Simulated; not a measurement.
Trial inputs on Rb2S

All trials start from this input:

```yaml
crystal:
  lattice:
    - [0.0, 3.825, 3.825]
    - [3.825, 0.0, 3.825]
    - [3.825, 3.825, 0.0]
  atoms:
    - { symbol: Rb, position: [0.25, 0.25, 0.25] }
    - { symbol: Rb, position: [0.75, 0.75, 0.75] }
    - { symbol: S, position: [0.0, 0.0, 0.0] }
basis:
  ecutwfc: 420
kpoints:
  mp_grid: { grid: [4, 4, 4] }
hamiltonian:
  xc: pbe
scf:
  occupations: { method: gaussian, width: 0.1 }
output:
  forces: true
  stress: true
  eigenvalues: true
```

Command:

```bash
dft run input.yaml --threads 1 --pin off --max-ram 1331MiB --backend cpu --events-out ev --progress --plain --runs-dir out
```

The run converges in 6 SCF iterations on 8 irreducible k-points: pressure 1.30 GPa, gap on the sampled k-points 2.11 eV.

These settings were drawn at random to show what each does; none of the numbers is a converged property of the crystal. Each trial's input is given as a difference from the reference's; energies are extrapolated to zero smearing where there is one, and pressure is positive in compression. Charged cells sit in a uniform background, and their pressures hang on that convention.

Trial 1:

```diff
+total_charge: -2
 kpoints:
-  mp_grid: { grid: [4, 4, 4] }
+  mp_grid: { grid: [2, 3, 4] }
```

The run converges in 8 SCF iterations on 14 irreducible k-points: pressure -5.37 GPa (with the neutralising background of the charged cell), largest force 0.011 eV/Å, gap on the sampled k-points 0.48 eV. It warns that the mesh lowers the symmetry.

Trial 2:

```diff
 basis:
-  ecutwfc: 420
+  ecutwfc: 430
 kpoints:
-  mp_grid: { grid: [4, 4, 4] }
+  mp_grid: { grid: [2, 2, 2] }
 hamiltonian:
+  pseudopotentials: { kind: nc }
 scf:
-  occupations: { method: gaussian, width: 0.1 }
+  occupations: { method: fermi_dirac, width: "1000 K" }
+magnetization:
+  spin_polarized: true
```

The run converges in 9 SCF iterations on 3 irreducible k-points: pressure 1.44 GPa (unreliable at so low a cutoff), gap on the sampled k-points 2.08 eV, cell moment 0.00 μB. It warns that the cutoff lies under the recommended one, 770 eV for these potentials; that no starting moments were given.

Trial 3:

```diff
 crystal:
+  symmetry: { tolerance: 0.01 }
 basis:
-  ecutwfc: 420
+  ecutwfc: 170
```

The run converges in 7 SCF iterations on 8 irreducible k-points: energy 500 meV per atom above the reference, pressure 1.26 GPa (unreliable at so low a cutoff), gap on the sampled k-points 2.15 eV. It warns that the cutoff lies under the recommended one, 420 eV for these potentials.

Trial 4 (origin moved):

```diff
 crystal:
   atoms:
-    - { symbol: Rb, position: [0.25, 0.25, 0.25] }
-    - { symbol: Rb, position: [0.75, 0.75, 0.75] }
-    - { symbol: S, position: [0.0, 0.0, 0.0] }
+    - { symbol: Rb, position: [1.108, 0.86, 0.657] }
+    - { symbol: Rb, position: [1.608, 1.36, 1.157] }
+    - { symbol: S, position: [0.858, 0.61, 0.407] }
 hamiltonian:
-  xc: pbe
+  xc: lda
+  dispersion: d3bj
 scf:
-  occupations: { method: gaussian, width: 0.1 }
+  occupations: { method: fermi_dirac, width: "0.005 Ry" }
+  n_extra_bands: 12
```

The run converges in 6 SCF iterations on 8 irreducible k-points: pressure -1.82 GPa, gap on the sampled k-points 1.81 eV. It warns that the dispersion damping is borrowed from another functional.

Trial 5:

```diff
-basis:
-  ecutwfc: 420
+basis: {}
 kpoints:
-  mp_grid: { grid: [4, 4, 4] }
+  mp_grid: { grid: [2, 2, 2] }
 hamiltonian:
+  dispersion: rvv10
 scf:
-  occupations: { method: gaussian, width: 0.1 }
+  occupations: { method: cold, width: 0.067 }
+  max_iter: 66
 output:
-  forces: true
-  stress: true
+  forces: false
+  stress: false
```

The program refuses the input:

```text
Error: inconsistent input (hamiltonian.dispersion, hamiltonian.xc): `dispersion: rvv10` has no transferable b for PBE exchange — Sabatini et al. (2013) fitted b=6.3 to rPW86, and the PBE refits of Peng & Perdew (2017) are task-dependent (b=6.6 S22 / b=10.0 layered). Use `xc: {exchange: rpw86 …
```

Next try, with these keys changed back:

```diff
 hamiltonian:
-  dispersion: rvv10
```

The run converges in 5 SCF iterations on 3 irreducible k-points: energy 25.4 meV per atom above the reference, gap on the sampled k-points 2.08 eV.

Trial 6:

```diff
 basis:
-  ecutwfc: 420
+  ecutwfc: "35 Ry"
+  ecutrho_ratio: 8
 kpoints:
-  mp_grid: { grid: [4, 4, 4] }
+  mp_grid: { grid: [5, 1, 2] }
 hamiltonian:
-  xc: pbe
+  xc: pw92
+  dispersion: d3bj
 scf:
-  occupations: { method: gaussian, width: 0.1 }
+  occupations: { method: fermi_dirac }
+  eigensolver: { kind: davidson, full_accuracy: true }
+  max_iter: 80
+  convergence: { dr2_threshold: "1e-10 eV" }
```

The run converges in 8 SCF iterations on 6 irreducible k-points: pressure -2.83 GPa, largest force 0.314 eV/Å, gap on the sampled k-points 1.78 eV. It warns that the dispersion damping is borrowed from another functional; that the mesh lowers the symmetry.

Wall times with 3 atoms in the input, where recorded: PBE single point (5 runs), 1.3 to 5 s each; LDA+D3(BJ) single point (2 runs), 2.8 to 6.6 s each. They ran on one thread (processor not recorded). This isn't a like-for-like benchmark. The program was a development build.
